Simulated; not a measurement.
## MgAu (Pm-3m), a film clamped to a substrate

Theory: DFT PBEsol, scalar-relativistic, plane waves, PAW. The runs took a 420 eV cutoff, a Γ-centred 14×14×14 mesh and Gaussian smearing (0.15 eV). Spin–orbit coupling is left out, which can shift energies with elements as heavy as these. No spin polarisation. Energies are free energies at this smearing, counted from the undisturbed cell; pressure is positive in compression.

The undisturbed cell (as given, not relaxed at this level; it stands at -0.1 GPa, and it needn't be the usual structure):

```
Mg Au
1.0
     3.25900    0.00000    0.00000
     0.00000    3.25900    0.00000
     0.00000    0.00000    3.25900
Mg Au
1 1
Cartesian
  1.6295 1.6295 1.6295
  0.0000 0.0000 0.0000
```

The cell (2 atoms, V0 = 34.61 Å³) is strained by p along both x and y and by q along z, fractional coordinates fixed. τp = (1/V0) ∂E/∂p = (σxx + σyy)(1 + p)(1 + q) and τq = (1/V0) ∂E/∂q = σzz(1 + p)², with tension positive.

```csv
p,q,ΔE (meV/atom),τp (GPa),τq (GPa)
0.000,0.000,0.00,0.10,0.05
-0.025,0.000,13.99,-10.86,-4.39
0.025,0.000,12.82,9.11,3.60
0.000,-0.025,4.12,-4.06,-3.17
0.000,0.025,3.86,3.94,2.77
```

Question: Get the second derivatives of the energy density.

Answer: Central differences give A = ∂τp/∂p = 399 GPa (C11 + C22 + 2 C12), C = ∂τq/∂q = 119 GPa (C33) and the cross term B = ∂τq/∂p = 160 GPa (C13 + C23); ∂τp/∂q = 160 GPa must equal B, and any difference shows higher-order terms. The ions are clamped. In a cubic crystal C11 = C = 119, C12 = B/2 = 80 GPa and A should be 2(C11 + C12) = 398 GPa; the bulk modulus is (C11 + 2 C12)/3 = 93 GPa.

Question: A film of this crystal grows with z along the normal on a substrate that imposes p. How does its thickness respond, and what does the misfit cost?

Answer: Count p and q from the stress-free cell. A free surface needs τq = 0, so q = −(B/C) p = -1.34 p. The energy density left is (A − B²/C) p²/2 = M p², with the biaxial modulus M = 92 GPa; a misfit of 1 % costs 1.00 meV/atom, against 2.16 meV/atom if the thickness were held.

In a metal these slopes depend on the k mesh and the smearing.

Run times: 24 of the runs behind this (PBEsol single point; inputs of 2 atoms) took 3.7 to 12 s of wall time each (median 8.8 s), on one thread of Arm Neoverse V1 or Arm Neoverse V2. Launch command: `dft run input.yaml --threads 1 --pin off --max-ram 2560MiB --backend cpu --events-out ev --progress --plain --runs-dir out`. The hosts were shared with other jobs. The program was a development build.
